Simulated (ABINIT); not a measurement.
A run of ABINIT 10.8.3 (patched build) is set up as follows.

Contents of run.abi:

```
# Datasets: ground state, then fixed potential
ndtset 2

# Pseudopotentials
pp_dirpath "./"
pseudos "As.upf, Sc.upf"

# Structure
acell 3*1.0
rprim
     0.0000000000     5.1627317725     5.1627317725
     5.1627317725     0.0000000000     5.1627317725
     5.1627317725     5.1627317725     0.0000000000
ntypat 2
znucl 33 21
natom 2
typat 1 2
xred
     0.5000000000     0.5000000000     0.5000000000
     0.0000000000     0.0000000000     0.0000000000

# Plane-wave basis
ecut 40.0

# Exchange and correlation
ixc 7

# Bands and occupations
occopt 3
tsmear 0.00183747

# SCF cycle
nstep 100

# Output
iomode 3
prtwf 0
prteig 0
prtebands 0
enunit 1
prtden1 1

# Dataset 1
kptopt1 1
ngkpt1 8 8 8
nshiftk1 1
shiftk1 0.0 0.0 0.0
nband1 17
tolvrs1 1.0e-10

# Dataset 2: bands along G-X-W-K-G-L-U-W-L-K
iscf2 -2
getden2 1
nband2 21
nbdbuf2 2
tolwfr2 1.0e-12
kptopt2 -9
ndivsm2 5
prteig2 1
kptbounds2
     0.0000000000     0.0000000000     0.0000000000
     0.5000000000     0.0000000000     0.5000000000
     0.5000000000     0.2500000000     0.7500000000
     0.3750000000     0.3750000000     0.7500000000
     0.0000000000     0.0000000000     0.0000000000
     0.5000000000     0.5000000000     0.5000000000
     0.6250000000     0.2500000000     0.6250000000
     0.5000000000     0.2500000000     0.7500000000
     0.5000000000     0.5000000000     0.5000000000
     0.3750000000     0.3750000000     0.7500000000
```

Potentials or basis: PseudoDojo NC SR LDA v0.4.1 standard.

The run is started by

```bash
$ abinit run.abi > log 2>&1
```

Question: What does it give for the pressure?

Answer: -5.5 GPa.

Question: Predict the band gap on the k mesh.

Answer: None (metal or under the smearing width).

Levels at the corners of the path, in eV from the Fermi level:
```csv
point,band 11,band 12,band 13,band 14,band 15,band 16
Γ,0.97,0.97,0.97,0.98,0.98,0.98
X,-3.61,-0.88,-0.88,-0.54,2.11,2.88
W,-2.94,-2.94,-2.39,2.20,2.20,2.82
K,-3.29,-3.05,-1.49,1.11,2.63,2.99
Γ,0.97,0.97,0.97,0.98,0.98,0.98
L,-4.80,-1.90,-1.90,2.47,2.47,2.90
U,-3.29,-3.05,-1.49,1.11,2.63,2.99
W,-2.94,-2.94,-2.39,2.20,2.20,2.82
L,-4.80,-1.90,-1.90,2.47,2.47,2.90
K,-3.29,-3.05,-1.49,1.11,2.63,2.99
```

Cost: the LDA band structure behind this (2 atoms in its input) took 4 min on one thread of Arm Neoverse V1. The host was shared, so the time is rough.
